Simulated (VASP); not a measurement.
A run of VASP 6.6.1 is set up as follows.

INCAR

```
PREC = Accurate
ENCUT = 600
EDIFF = 1E-6
ISMEAR = -1
SIGMA = 0.05
LREAL = False
LASPH = True
NELM = 100
ALGO = Normal
ISIF = 3
LWAVE = False
LCHARG = False
GGA = PE
IBRION = 2
NSW = 40
EDIFFG = -0.02
```

The input KPOINTS:

```
regular mesh
0
Gamma
  8 8 8
```

File POSCAR:

```
YCu
1.0
    3.4581153900      0.0000000000      0.0000000000
    0.0000000000      3.4581153900      0.0000000000
    0.0000000000      0.0000000000      3.4581153900
Y Cu
1 1
Direct
    0.0000000000      0.0000000000      0.0000000000
    0.5000000000      0.5000000000      0.5000000000
```

Potentials or basis: VASP PAW PBE potentials, release 64 (Y_sv, Cu_pv).

Command:

```sh
$ cat potpaw_PBE.64/Y_sv/POTCAR potpaw_PBE.64/Cu_pv/POTCAR > POTCAR
$ mpirun -np 1 vasp_std > vasp.out
```

Q: Estimate the relaxed volume.

A: 20.94 Å³/atom.

Q: What does it give for the space group after relaxing (to 0.05 Å)?

A: Pm-3m (No. 221).

Q: Estimate the band gap on the k mesh.

A: None (metal or under the smearing width).

Final structure:
```
Y Cu
1.0
     3.47273    0.00000    0.00000
     0.00000    3.47273    0.00000
     0.00000    0.00000    3.47273
Y Cu
1 1
Cartesian
  0.0000 0.0000 0.0000
  1.7364 1.7364 1.7364
```

The PBE cell relaxation behind this (2 atoms in its input) took 46 s of wall time on one MPI rank of Intel Xeon Platinum 8488C (Sapphire Rapids). The host was shared with other jobs, which can slow a run.
